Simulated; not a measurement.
An input for the program (LaAs):

input.yaml

```yaml
crystal:
  lattice:
    - [0.0, 3.0755, 3.0755]
    - [3.0755, 0.0, 3.0755]
    - [3.0755, 3.0755, 0.0]
  atoms:
    - { symbol: La, position_ang: [3.0755, 3.0755, 3.0755] }
    - { symbol: As, position_ang: [0.0, 0.0, 0.0] }
hamiltonian:
  xc: r2scan
  pseudopotentials: { kind: nc, accuracy: lanthanide_3plus }
  dispersion: d4
kpoints:
  mp_grid: { grid: [8, 8, 8] }
scf:
  occupations: { method: gaussian, width: 0.01 }
output:
  forces: true
  stress: true
relax:
  f_tol: 0.01
  max_steps: 40
  cell: { stress_tol: 0.05 }
```

Potentials or basis: PseudoDojo 3+ lanthanides.

Command:

```console
$ dft run input.yaml --threads 1 --pin off --max-ram 2560MiB --backend cpu --events-out ev --progress --plain --runs-dir out
```

Question: How does this run end?

Answer: The run stopped without a result. It printed:

Output:

```text
Error: no pseudopotential record for La at <dir> Nothing was run.
  By this build's list the table `kind: nc`, `accuracy: lanthanide_3plus` of `hamiltonian.pseudopotentials` has no La in this build's library.
Fix: take La from another table that serves this run, or name a record of your own for La alone.
  `kind`, and `accuracy` or `source` (`level` with this project's own files alone, `core` of norm-conserving files with no table named), under `hamiltonian.pseudopotentials` apply to every element of the deck. For PBE this build's library has files of La, which may not all serve this run, under
    kind: nc       source: dft or spms, or accuracy: standard or stringent
    kind: paw      source: dft or jth, or accuracy: standard or stringent (the limits of `source: dft`: that key's Limitations)
  To change La alone, name a record of the deck's `kind` under `hamiltonian.pseudopotentials.paw`, as `La: <path>` (`python -m dft.pseudopotential add <file.upf> <file.paw>` makes one from a UPF file).
  `python` is the interpreter of the environment that holds the engine's wheel, or a checkout's `.venv/bin/python`.
```

A run of the r2SCAN+D4 cell relaxation behind this (2 atoms in its input) lasted 0.03 s of wall time on one thread of AMD EPYC 9R45 (Zen 5). The host was shared with other jobs. The program was a development build.
